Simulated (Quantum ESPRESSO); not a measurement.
Crystal: AlAs.

```
As Al
1.0
     0.00000    2.83040    2.83040
     2.83040    0.00000    2.83040
     2.83040    2.83040    0.00000
As Al
1 1
Direct
  0.75000 0.75000 0.75000
  0.00000 0.00000 0.00000
```

```yaml
Program: Quantum ESPRESSO 7.5
Task: phonons
Functional: vdW-DF-cx
Potentials_or_basis: PseudoDojo 0.4.1 SR PBE standard
Cutoff: 1143 eV
Density_cutoff: 4572 eV
k_mesh: 6 × 6 × 6, shifted
Occupations: fermi-dirac, width 0.05 eV
Spin: no spin polarisation
Mixing_beta: 0.5
Most_SCF_iterations: 120
SCF_threshold: 4e-10 Ry
```

The cell and the atoms were relaxed first, to 22.92 Å³/atom (a = 4.017 Å, b = 4.017 Å, c = 4.017 Å, α = 60.00°, β = 60.00°, γ = 60.00°), and the response was taken there.

The first run showed a gap, so the response started from a second, tighter run with fixed occupations.

Where do the zone-centre optical modes lie?

T2 at 353 cm⁻¹ (IR and Raman). Polar modes are given without the macroscopic field (transverse values).

Optical modes at Γ, degenerate ones joined, polar ones without the macroscopic field:
```csv
cm⁻¹,components,symmetry,active in,"IR intensity, summed ((D/Å)²/amu)"
353,3,T2,IR and Raman,16.27
```

Zone-centre frequencies without and with the macroscopic field along z (cm⁻¹):
```
                optical modes in rising order
       without                    353 353 353
with the field                    353 353 390
```

Born effective charge tensors (e):
atom 1, As
```
-2.16  0.00  0.00
 0.00 -2.16  0.00
 0.00  0.00 -2.16
```
atom 2, Al
```
2.16 0.00 0.00
0.00 2.16 0.00
0.00 0.00 2.16
```

Caveat: the potentials were made for another functional, which shifts forces and pressure.

Run time: the vdW-DF-cx phonon run behind this needed 18 min of wall time on one thread of Arm Neoverse V1. The host was shared, so the time is rough.
